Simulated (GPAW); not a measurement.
Crystal: KI.

```
I K
1.0
     0.00000    3.53277    3.53277
     3.53277    0.00000    3.53277
     3.53277    3.53277    0.00000
I K
1 1
Direct
  0.50000 0.50000 0.50000
  0.00000 0.00000 0.00000
```

```yaml
Program: GPAW 26.7.0
Task: relaxation of cell and atoms
Functional: revPBE
Potentials_or_basis: the program's PAW data sets (release 1.2.1) made for this functional
Cutoff: 600 eV
Basis: pw
k_mesh: 7 × 7 × 7
Occupations: fermi-dirac, width 0.05 eV
Spin: no spin polarisation
```

At the start: pressure 1.5 GPa; volume 44.09 Å³/atom.

Problem. Where does the relaxation end?

Solution. Over 4 steps the energy falls by 26.6 meV/atom and the volume is 50.28 Å³/atom (+14.0 %); space group Fm-3m (No. 225, to 0.05 Å).

The path:
| step | energy change (eV) | largest force (eV/Å) | pressure (GPa) | volume (Å³) |
| --- | --- | --- | --- | --- |
| 1 | 0.0000 | 0.0000 | 1.52 | 88.18 |
| 2 | -0.0072 | 0.0000 | 1.39 | 88.97 |
| 3 | -0.0523 | 0.0000 | 0.17 | 98.93 |
| 4 | -0.0533 | 0.0000 | 0.02 | 100.56 |

Final structure:
```
I K
1.0
     0.00000    3.69085    3.69085
     3.69085    0.00000    3.69085
     3.69085    3.69085    0.00000
I K
1 1
Direct
  0.50000 0.50000 0.50000
  0.00000 0.00000 0.00000
```

Caveat: the real-space grid changes only in steps as the cell moves.

Cost: the revPBE cell relaxation behind this (2 atoms in its input) took 83 s on one thread of Arm Neoverse V1. The host was shared with other jobs.
